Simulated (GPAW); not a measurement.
# LaS in GPAW: the effect of dispersion

The system is LaS.

```
La S
1.0
     0.00000    2.92700    2.92700
     2.92700    0.00000    2.92700
     2.92700    2.92700    0.00000
La S
1 1
Direct
  0.00000 0.00000 0.00000
  0.50000 0.50000 0.50000
```

Alike in all runs:

- Program: GPAW 26.7.0
- Task: relaxation of cell and atoms
- Functional: PBE
- Potentials or basis: GPAW PAW data sets (gpaw-data 1.2.1)
- Cutoff: 800 eV
- Basis: pw
- k mesh: 8 × 8 × 8
- Occupations: fermi-dirac, width 0.05 eV
- Spin: no spin polarisation

Each run relaxes the cell or the atoms first.

```csv
dispersion,relaxed volume (Å³/atom)
none,?
D3,24.85
D3(BJ),24.66
D3M(BJ),21.40
D3(op),25.08
D3(BJ)-ATM,24.75
```

Problem. What does the run with dispersion none give?

Solution. Relaxed volume 25.48 Å³/atom.

Caveats: one-centre terms of the f shell are cut off; the real-space grid changes only in steps as the cell moves; pairwise dispersion overbinds metals, which lowers pressure and volume (some runs); the relaxation stopped at its first step, so nothing moved (some runs).

Run times: 6 timed runs behind this (inputs of 2 atoms) took 33 s to 2.3 min of wall time each (median 84 s), on one thread of Arm Neoverse V2. Among them: PBE+D3 cell relaxation, 81 s; PBE+D3(BJ) cell relaxation, 85 s; PBE cell relaxation, 87 s. Each time covers all that its run computed. The hosts were shared with other jobs.
